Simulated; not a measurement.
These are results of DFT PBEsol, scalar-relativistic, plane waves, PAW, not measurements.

Settings: cutoff 420 eV, Γ-centred mesh 6×6×6 on the computed 5-atom cell, Gaussian smearing of 0.02 eV; no spin polarisation.

```yaml
crystal:
  lattice:
    - [4.99832, -0.01039, 0.04279]
    - [-2.50816, 4.41298, -0.01807]
    - [0.04396, 0.00394, 5.19888]
  atoms:
    - { symbol: K, position: [0.67260, 0.35172, 0.73852] }
    - { symbol: K, position: [0.34065, 0.67559, 0.27535] }
    - { symbol: Pd, position: [0.00440, 0.99247, 0.98816] }
    - { symbol: C, position: [0.01164, 0.00603, 0.61335] }
    - { symbol: C, position: [0.97071, 0.97418, 0.38462] }
```

Is this geometry at equilibrium? Which atom feels the largest force?

It isn't. Atom 5 (C) feels (0.00, -0.08, -5.96) eV/Å, 5.961 eV/Å in size.

Give all forces and the stress.

```
atom Fx Fy Fz
  K1   0.122  -0.130  -0.123
  K2  -0.166  -0.195   0.041
 Pd3  -0.317   0.087   1.124
  C4   0.365   0.315   4.919
  C5  -0.004  -0.076  -5.960
```
Stress (GPa, compression positive):
```
1.07 0.60 1.14
0.60 0.20 1.20
1.14 1.20 8.67
```

Timing: the PBEsol single point behind this (5 atoms in its input) took 29 s of wall time on one thread (processor not recorded). The program was a development build.
